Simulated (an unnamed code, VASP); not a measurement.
**Two plane-wave programs on Si2Ru**

```
Ru Si
1.0
     2.91789    0.00000    0.00000
     0.00000    2.91789    0.00000
     0.00000    0.00000    5.34890
Ru Si
1 2
Direct
  0.00000 0.00000 0.00000
  0.50000 0.50000 0.27949
  0.50000 0.50000 0.72051
```

Change from the starting cell: volume scaled by 1.04.

Alike in both runs: task single point; functional r2SCAN; k mesh 9 × 9 × 5; occupations fermi-dirac, width 0.05 eV; no spin polarisation.

|  | VASP | unnamed code |
| --- | --- | --- |
| version | VASP 6.6.1 | unnamed code |
| potentials or method | VASP PAW PBE potentials, release 64 (Ru_pv, Si) | unnamed-code PAW |
| plane-wave cutoff (eV) | 520 | 500 |
| valence electrons in the cell | 22 | 24 |

```csv
,VASP,unnamed code,unnamed code less VASP
gap on the k mesh at the Fermi level (eV),none,none,-
pressure (GPa),-10.5,-10.8,-0.24
largest component of the traceless stress (GPa),1.20,1.02,-0.187
rms of the force components (eV/Å),0.211,0.229,+0.0178
```

Atom by atom the forces differ by 0.018 eV/Å (rms over components). A gap of «none» marks a metal or a gap that the smearing closes. With one functional, cell and mesh, what is left measures potentials, basis and numerics. The two sets of potentials don't hold the same shells in valence.

Caveats: the PAW data sets were made with another functional, which shifts forces and pressure a little (VASP); the PAW data sets come from PBE, with cores solved anew for the run's functional, which leaves a small shift of forces and pressure (unnamed code).

Cost of the runs:

- unnamed code: 3.8 s of wall time on 1 thread of an Intel Xeon at 2.3 GHz, started by `dft run input.yaml --threads 1 --pin off --max-ram 3584MiB --backend cpu --events-out ev --progress --plain --runs-dir out`.

Each time is that of a single run on a shared host, so it is rough. A time includes anything else that the run computed. The unnamed code was a development build. These times show the scale of the cost.
